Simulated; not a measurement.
# CuO (Tenorite) (C2/c): a series of runs

Runs on CuO (Tenorite). Level: LDA. Tasks: single point, equation of state.

Program: an electronic-structure code. These are calculated values, not measurements. Logs are shortened: lines on timing, memory, paths and dates and some standing lists are left out, and cuts for length are marked.

**1. The crystal as given**

Symmetry: C2/c, No. 15, monoclinic system. Conventional cell: a = 4.684 Å, b = 3.423 Å, c = 5.129 Å, α = 90.00°, β = 99.54°, γ = 90.00°. Cu (site symmetry -1) is surrounded by 4 O at 1.95 to 1.96 Å. O (site symmetry 2) has 4 Cu at 1.95 to 1.96 Å as nearest neighbours.

**2. Single point, LDA, 9.53 Å³/atom (volume scaled by 0.94)**

input.yaml

```yaml
crystal:
  lattice:
    - [2.2940437287, -1.6763657078, 0.0]
    - [2.2940437287, 1.6763657078, 0.0]
    - [-0.8326750593, 0.0, 4.9546185987]
  atoms:
    - { symbol: Cu, position: [0.5, 0.0, 0.5] }
    - { symbol: Cu, position: [0.0, 0.5, 0.0] }
    - { symbol: O, position: [0.4184, 0.5816, 0.75] }
    - { symbol: O, position: [0.5816, 0.4184, 0.25] }
kpoints:
  mp_grid: { grid: [10, 10, 5] }
scf:
  occupations: { method: fermi_dirac, width: 0.05 }
hamiltonian:
  xc: lda
  pseudopotentials: { kind: all_electron, lapw: { basis_error: 0.002 } }
output:
  forces: true
  stress: true
  eigenvalues: true
```

Potentials or basis: all-electron LAPW, scalar-relativistic.

On the command line:

```console
$ dft run input.yaml --threads 2 --pin off --max-ram 8192MiB --backend cpu --events-out ev --progress --plain --runs-dir out
```

The log of the run:

```text
Warning: RAYON_NUM_THREADS=2 ignored (pool sized by the plan → 2); use --threads N
LAPW: plane waves up to 10.556 Å⁻¹, error target 2.0e-3 eV per atom; small_component_spin mean_spin; O in spheres of 0.854 Å, 8 of its electrons in bands, Dirac shells []; Cu in spheres of 1.057 Å, 19 of its electrons in bands, Dirac shells [] (how accurate: hamiltonian.pseudopotentials.lapw.basis_error, Limitations)
Engine: dft, aarch64-unknown-linux-gnu
Pseudopotentials: kind: all_electron
Pseudopotential: Cu, LAPW, valence charge 19, lapw/all_electron/scalar/gaussian/Cu, Koelling and Harmon's equation, gaussian nucleus
Pseudopotential: O, LAPW, valence charge 8, lapw/all_electron/scalar/gaussian/O, Koelling and Harmon's equation, gaussian nucleus
Functional definition: SPW92
  exchange = slater_x
  correlation = pw_c
Crystal: 4 atoms, lattice volume = 38.108 Å³
Basis set: ecut = 424.5184259971884 eV, 759 PW (Γ), exchange–correlation at level 2
Bands: 33, of which v1, the nominal top of the filled ones, is band 27 counted from 1 (26 counted from 0)
Symmetry: 4 space group operations
Space group: C2/c (ITA 15), of the structure as read, at distance tolerance 3.4e-5 Å
k-points: 141 of 500
Non-local potential: Cu, projectors of the file, none
Non-local potential: O, projectors of the file, none
Initial density: superposition of atomic densities (chi_scale 0.1, normalization cell, long waves kept (reshape's long-wave potential 0.00 eV rms))
Initial wavefunctions: plane waves of lowest kinetic energy (no species holds an atomic orbital)
Functional: x = slater, c = lda
iter 1 solved again at ethr=2.06e-2 eV; its pass at ethr=1.00e-1 eV (dr2=1.11e1 eV) is discarded
SCF iter   1: F=—  HF=-94005.548683 eV  |F-HF|=—  |Δ(HF+E_count)|=         —  Δρ=1.66e-1  dr2=1.11e1  ethr=2.06e-2  ⟨swp⟩=2.0  Hψ=30313  notcnv=0
preconditioner: auto → Kerker (q_TF=auto, 2.891 Å⁻¹)  [metal: Δε(μ)=0.007 eV  Ē_g=12.354 eV  σ=0.050 eV  W_gap=0.03  n_scr=20 (ndim 8)  ℏωp=35.1 eV  f_vac=0.000  D(μ)=3.74/eV (n_scr^D=42)]
SCF iter   2: F=—  HF=-94005.941969 eV  |F-HF|=—  |Δ(HF+E_count)|=   3.93e-1  Δρ=8.75e-2  dr2=2.32e0  ethr=2.06e-2  ⟨swp⟩=2.9  Hψ=14280  notcnv=0
SCF iter   3: F=—  HF=-93999.837029 eV  |F-HF|=—  |Δ(HF+E_count)|=    6.10e0  Δρ=3.34e-2  dr2=5.37e-1  ethr=4.30e-3  ⟨swp⟩=3.0  Hψ=15171  notcnv=0
SCF iter   4: F=—  HF=-93999.659229 eV  |F-HF|=—  |Δ(HF+E_count)|=         —  Δρ=1.65e-2  dr2=1.38e-1  ethr=9.95e-4  ⟨swp⟩=2.0  Hψ=14241  notcnv=0
the basis was enlarged: its passes take 336.4 KiB over the memory plan, 2 of 2 planned eigensolver slots
iter 5 solved again at ethr=9.03e-6 eV; its pass at ethr=2.56e-4 eV (dr2=4.88e-3 eV) is discarded
SCF iter   5: F=—  HF=-93999.624705 eV  |F-HF|=—  |Δ(HF+E_count)|=   3.45e-2  Δρ=4.36e-3  dr2=4.87e-3  ethr=9.03e-6  ⟨swp⟩=2.0  Hψ=23772  notcnv=0
SCF iter   6: F=—  HF=-93999.621144 eV  |F-HF|=—  |Δ(HF+E_count)|=   3.56e-3  Δρ=1.32e-3  dr2=4.07e-4  ethr=9.03e-6  ⟨swp⟩=2.0  Hψ=13479  notcnv=0
SCF iter   7: F=—  HF=-93999.621028 eV  |F-HF|=—  |Δ(HF+E_count)|=   1.16e-4  Δρ=4.15e-4  dr2=8.04e-5  ethr=7.53e-7  ⟨swp⟩=2.0  Hψ=13479  notcnv=0
SCF iter   8: F=—  HF=-93999.621007 eV  |F-HF|=—  |Δ(HF+E_count)|=   2.11e-5  Δρ=1.35e-4  dr2=6.95e-6  ethr=1.49e-7  ⟨swp⟩=2.0  Hψ=13479  notcnv=0
SCF iter   9: F=—  HF=-93999.621005 eV  |F-HF|=—  |Δ(HF+E_count)|=   2.59e-6  Δρ=4.50e-5  dr2=8.17e-7  ethr=1.29e-8  ⟨swp⟩=2.0  Hψ=13479  notcnv=0
SCF iter  10: F=-93999.621004 eV  HF=-93999.621004 eV  |F-HF|=3.07e-8  |Δ(HF+E_count)|=   2.84e-7  Δρ=9.35e-6  dr2=2.88e-8  ethr=1.51e-9  ⟨swp⟩=2.0  Hψ=13479  notcnv=0
SCF 1 converged in 10 iterations: F = -93999.621004 eV  dr2 = 2.88e-8
SCF converged after 10 iterations
Free energy (F): -93999.621004 eV
Harris-Foulkes:  -93999.621004 eV  (|F-HF|=3.07e-8)
Internal energy: -93999.602591 eV  (E = F + TS)
E sigma→0 (E₀):  -93999.611797 eV
Entropy (-TS):   -0.018414 eV (-4.603 meV/atom)
Fermi energy:    13.018584 eV
--- Per-component energies (eV) ---
  E_band       = -2780.953575
  E_kinetic    = 95495.348349
  E_xc         = -3978.318807
  E_electrostatic = -185516.632133  (all electrons and nuclei)
  E_smearing   = -0.018414  (= −TS)
  E_closure    = 0.000000  (closes the sum)
  E_atoms      = -93976.276714  (free atoms, spherical and without spin; not in F)
  Σ components = -93999.621004   (vs F -93999.621004, Δ=0.00e0)
  Basis errors (estimates in eV, not in F): energy 8.4e-4 per atom: plane waves 7.7e-4 (4.5e-4 summed), levels above the bands 8.3e-111, relativity 8.6e-9, radial functions 6.8e-5, core shells 1.3e-8; eigenvalues (radial functions only) 2.0e-5; not estimated: angular momenta, meshes, grids; target (lapw.basis_error) 2.0e-3; muffin-tin radii O 0.854 Å, Cu 1.057 Å
--- Forces (eV/Å), atoms counted from 1 ---
  atom   1  Cu     0.00000000     0.00000000     0.00000000
  atom   2  Cu     0.00000000     0.00000000     0.00000000
  atom   3  O      0.00000000    -0.26103307     0.00000000
  atom   4  O      0.00000000     0.26103307     0.00000000
  max |Σ_I F_I| component: 0.00e0 eV/Å
--- Stress (GPa, compression-positive) ---
        1.840021       0.000000      -1.387925
        0.000000       3.532589       0.000000
       -1.387925       0.000000       1.469325
  P = ⅓ Tr σ = 2.2806 GPa (22.806 kbar)
--- Band table (eV; the first three rows and the last of 141) ---
  k-point 0: bands = ["-489.9106", "-489.9106", "-98.9426", "-98.9416", "-56.9137", "-56.9134", "-56.8811", "-56.8689", "-56.5055", "-56.5048", "-7.2943", "-5.7078", "4.1011", "6.9006", "7.3274", "9.3347", "9.5853", "9.5878", "9.5999", "9.7444", "10.0553", "10.1342", "10.3863", "10.5879", "10.6492", "11.2327", "13.2415", "14.0236", "14.9465", "18.9943", "21.4170", "26.4215", "28.9070"]
  k-point 1: bands = ["-489.9106", "-489.9106", "-98.9425", "-98.9417", "-56.9136", "-56.9134", "-56.8799", "-56.8701", "-56.5055", "-56.5049", "-7.1699", "-5.8964", "4.5261", "6.9895", "7.3624", "8.7222", "8.9927", "9.0495", "9.7545", "9.9430", "10.2467", "10.2961", "10.5020", "10.7254", "10.9178", "11.1108", "13.1906", "13.8499", "15.4746", "18.5448", "22.1706", "26.4618", "28.3237"]
  k-point 2: bands = ["-489.9106", "-489.9106", "-98.9423", "-98.9419", "-56.9135", "-56.9134", "-56.8770", "-56.8732", "-56.5053", "-56.5051", "-6.8231", "-6.3426", "5.6567", "7.1560", "7.2145", "7.4214", "8.5739", "8.6367", "9.9154", "10.0151", "10.3368", "10.4401", "10.4862", "10.7485", "11.2185", "11.3446", "13.1401", "13.4370", "16.5671", "17.6528", "23.8299", "25.7491", "27.3273"]
  k-point 140: bands = ["-489.9106", "-489.9106", "-98.9401", "-98.9400", "-56.9321", "-56.9303", "-56.8755", "-56.8729", "-56.5172", "-56.5159", "-5.6293", "-5.5167", "5.5201", "6.0770", "6.7943", "6.9002", "7.3249", "7.7343", "9.8521", "10.1866", "10.5769", "10.6038", "11.1083", "11.1222", "11.5508", "11.6740", "12.2943", "12.9862", "17.4270", "18.6712", "21.8090", "22.6100", "25.9391"]
```

Run time: 42 s. Hardware: 2 threads of Arm Neoverse V2, shared host; peak memory 0.84 GiB.

Results:

```
Free energy            : -93999.6210 eV
Pressure               : 2.3 GPa
Largest force          : 0.261 eV/Å
Band gap on the k mesh : none (metal or under the smearing width)
```

Caveat: the run has no spin polarisation; semilocal functionals often make such compounds metallic where correlation or magnetic order opens a gap, which also shifts bond lengths.

**3. Single point, LDA, 9.73 Å³/atom (volume scaled by 0.96)**

Changes to input.yaml since step 2:

```diff
@@ -2,5 +2,5 @@
   lattice:
-    - [2.2940437287, -1.6763657078, 0.0]
-    - [2.2940437287, 1.6763657078, 0.0]
-    - [-0.8326750593, 0.0, 4.9546185987]
+    - [2.3101994985, -1.6881714891, 0.0]
+    - [2.3101994985, 1.6881714891, 0.0]
+    - [-0.8385391614, 0.0, 4.9895114286]
   atoms:
```

Potentials or basis: all-electron LAPW, scalar-relativistic.

On the command line:

```console
$ dft run input.yaml --threads 2 --pin off --max-ram 8192MiB --backend cpu --events-out ev --progress --plain --runs-dir out
```

Run time: 41 s. Hardware: 2 threads of Arm Neoverse V2, shared host; peak memory 0.83 GiB.

The run converged. Its results:

* Free energy: -93999.6212 eV
* Pressure: -2.1 GPa
* Largest force: 0.335 eV/Å
* Band gap on the k mesh: none (metal or under the smearing width)

Caveat: the run has no spin polarisation; semilocal functionals often make such compounds metallic where correlation or magnetic order opens a gap, which also shifts bond lengths.

**4. Single point, LDA, 9.93 Å³/atom (volume scaled by 0.98)**

Changes to input.yaml since step 3:

```diff
@@ -2,5 +2,5 @@
   lattice:
-    - [2.3101994985, -1.6881714891, 0.0]
-    - [2.3101994985, 1.6881714891, 0.0]
-    - [-0.8385391614, 0.0, 4.9895114286]
+    - [2.3261324123, -1.699814419, 0.0]
+    - [2.3261324123, 1.699814419, 0.0]
+    - [-0.8443223728, 0.0, 5.0239229397]
   atoms:
```

On the command line:

```console
$ dft run input.yaml --threads 2 --pin off --max-ram 8192MiB --backend cpu --events-out ev --progress --plain --runs-dir out
```

Wall time 44 s (2 threads of Arm Neoverse V2, shared host); peak memory 0.83 GiB.

It converged, with:

```
Free energy            : -93999.6005 eV
Pressure               : -6.0 GPa
Largest force          : 0.403 eV/Å
Band gap on the k mesh : none (metal or under the smearing width)
```

Caveat: the run has no spin polarisation; semilocal functionals often make such compounds metallic where correlation or magnetic order opens a gap, which also shifts bond lengths.

**5. Single point, LDA, 10.13 Å³/atom**

Changes to input.yaml since step 4:

```diff
@@ -2,5 +2,5 @@
   lattice:
-    - [2.3261324123, -1.699814419, 0.0]
-    - [2.3261324123, 1.699814419, 0.0]
-    - [-0.8443223728, 0.0, 5.0239229397]
+    - [2.34185, -1.7113, 0.0]
+    - [2.34185, 1.7113, 0.0]
+    - [-0.8500274268, 0.0, 5.0578693947]
   atoms:
```

On the command line:

```console
$ dft run input.yaml --threads 2 --pin off --max-ram 8192MiB --backend cpu --events-out ev --progress --plain --runs-dir out
```

It took 44 s on 2 threads of Arm Neoverse V2, shared host; peak memory 0.83 GiB.

Results (log left out):

- Free energy: -93999.5611 eV
- Pressure: -9.5 GPa
- Largest force: 0.464 eV/Å
- Band gap on the k mesh: none (metal or under the smearing width)

Caveat: the run has no spin polarisation; semilocal functionals often make such compounds metallic where correlation or magnetic order opens a gap, which also shifts bond lengths.

**6. Single point, LDA, 10.34 Å³/atom (volume scaled by 1.02)**

Changes to input.yaml since step 5:

```diff
@@ -2,5 +2,5 @@
   lattice:
-    - [2.34185, -1.7113, 0.0]
-    - [2.34185, 1.7113, 0.0]
-    - [-0.8500274268, 0.0, 5.0578693947]
+    - [2.3573593924, -1.7226334429, 0.0]
+    - [2.3573593924, 1.7226334429, 0.0]
+    - [-0.8556569116, 0.0, 5.0913661947]
   atoms:
```

Potentials or basis: all-electron LAPW, scalar-relativistic.

On the command line:

```console
$ dft run input.yaml --threads 2 --pin off --max-ram 8192MiB --backend cpu --events-out ev --progress --plain --runs-dir out
```

It took 40 s on 2 threads of Arm Neoverse V2, shared host; peak memory 0.8 GiB.

The run converged. Its results:

| Item | Value |
| --- | --- |
| Free energy | -93999.5055 eV |
| Pressure | -12.5 GPa |
| Largest force | 0.521 eV/Å |
| Band gap on the k mesh | none (metal or under the smearing width) |

Caveat: the run has no spin polarisation; semilocal functionals often make such compounds metallic where correlation or magnetic order opens a gap, which also shifts bond lengths.

**7. Single point, LDA, 10.54 Å³/atom (volume scaled by 1.04)**

Changes to input.yaml since step 6:

```diff
@@ -2,5 +2,5 @@
   lattice:
-    - [2.3573593924, -1.7226334429, 0.0]
-    - [2.3573593924, 1.7226334429, 0.0]
-    - [-0.8556569116, 0.0, 5.0913661947]
+    - [2.3726673498, -1.7338196878, 0.0]
+    - [2.3726673498, 1.7338196878, 0.0]
+    - [-0.861213281, 0.0, 5.1244279405]
   atoms:
```

On the command line:

```console
$ dft run input.yaml --threads 2 --pin off --max-ram 8192MiB --backend cpu --events-out ev --progress --plain --runs-dir out
```

It took 43 s on 2 threads of Arm Neoverse V2, shared host; peak memory 0.8 GiB.

Results (log left out):

* Free energy: -93999.4350 eV
* Pressure: -15.2 GPa
* Largest force: 0.573 eV/Å
* Band gap on the k mesh: none (metal or under the smearing width)

Caveat: the run has no spin polarisation; semilocal functionals often make such compounds metallic where correlation or magnetic order opens a gap, which also shifts bond lengths.

**8. Single point, LDA, 10.74 Å³/atom (volume scaled by 1.06)**

Changes to input.yaml since step 7:

```diff
@@ -2,5 +2,5 @@
   lattice:
-    - [2.3726673498, -1.7338196878, 0.0]
-    - [2.3726673498, 1.7338196878, 0.0]
-    - [-0.861213281, 0.0, 5.1244279405]
+    - [2.3877802882, -1.744863423, 0.0]
+    - [2.3877802882, 1.744863423, 0.0]
+    - [-0.8666988638, 0.0, 5.157068489]
   atoms:
```

On the command line:

```console
$ dft run input.yaml --threads 2 --pin off --max-ram 8192MiB --backend cpu --events-out ev --progress --plain --runs-dir out
```

Run time: 43 s. Hardware: 2 threads of Arm Neoverse V2, shared host; peak memory 0.8 GiB.

The run converged. Its results:

```yaml
Free_energy: -93999.3516 eV
Pressure: -17.7 GPa
Largest_force: 0.620 eV/Å
Band_gap_on_the_k_mesh: none (metal or under the smearing width)
```

Caveat: the run has no spin polarisation; semilocal functionals often make such compounds metallic where correlation or magnetic order opens a gap, which also shifts bond lengths.

**9. Equation of state, LDA**

Potentials or basis: all-electron LAPW, scalar-relativistic.

No new run: the results of the series are fitted here.

Results:

```yaml
Equilibrium_volume: 9.63 Å³/atom
Bulk_modulus_at_fixed_shape_and_positions: 208 GPa
Pressure_derivative_of_the_bulk_modulus: 4.6
```

Energy against volume, from the lowest point:
```csv
volume (Å³/atom),energy (meV/atom)
9.527,0.05
9.730,0.00
9.932,5.18
10.135,15.02
10.338,28.93
10.540,46.54
10.743,67.39
```

Caveat: the cell was scaled at fixed shape and fractional positions, which overstates the stiffness of a crystal with free parameters, most of all of layers and chains; the run has no spin polarisation.

**10. The reference run**

An earlier run on the cell as given: functional PBEsol; potentials or basis all-electron LAPW, scalar-relativistic; cutoff 439 eV (chosen from the basis error); basis error allowed 0.001 eV/atom; k mesh 10 × 10 × 5; occupations fermi-dirac, width 0.05 eV; no spin polarisation.

* Pressure: -2.7 GPa
* Largest force: 0.358 eV/Å
* Band gap on the k mesh: none (metal or under the smearing width)
* Loewdin charges: Cu +1.01; O -0.89 e
